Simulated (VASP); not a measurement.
Runs of VASP 6.6.1 on TiRh. All rows change the cell; the cell of one of them follows. The typed cell holds 2 atoms: a = 3.250 Å, b = 3.255 Å, c = 3.273 Å, α = 89.19°, β = 88.91°, γ = 90.51°. The cell comes from a database or a generator and needn't be the stable form of this composition.

| potentials or basis | cell | k mesh | gap on the mesh (eV) | pressure (GPa) |
| --- | --- | --- | --- | --- |
| VASP PAW PBE potentials, release 64 (Ti_sv, Rh_pv) | all atoms moved at random, cell strained at random | 12 × 12 × 12 | none | -15.7 |
| VASP PAW PBE potentials, release 64 (Ti_sv, Nb_sv) | Rh replaced by Nb, lengths x 1.044, strained and moved within the space group | 14 × 14 × 14 | none | -0.8 |
| VASP PAW PBE potentials, release 64 (Ti_sv, Nb_sv) | Rh replaced by Nb, lengths x 1.044, strained and moved within the space group | 6 × 6 × 6 | none | -0.8 |
| VASP PAW PBE potentials, release 64 (Ti_sv, Rh_pv) | strained and moved within the space group | 14 × 14 × 14 | none | (a) |

Alike in all rows: task single point; level PBE; no spin polarisation; cutoff (eV) 520; smearing gaussian 0.1 eV.

**Question.** Fill in the values left out.

**Answer.** (a) 27.4.

Caveats: so large a pressure means that the cell lies far from this level's equilibrium, or that cutoff or potentials fall short (some runs).

A k mesh can miss the band edges, and the runs leave out spin-orbit coupling on Rh.

A gap of «none» marks a metal or a gap under the smearing width.

The runs don't all hold the same shells in valence.

Cost: 4 timed runs behind this (PBE single point; inputs of 2 atoms) took 6.4 s to 9.6 min of wall time each, on one MPI rank of Intel Xeon Platinum 8488C (Sapphire Rapids). Launch command: `mpirun -np 1 vasp_std > vasp.out`. The hosts were shared with other jobs.
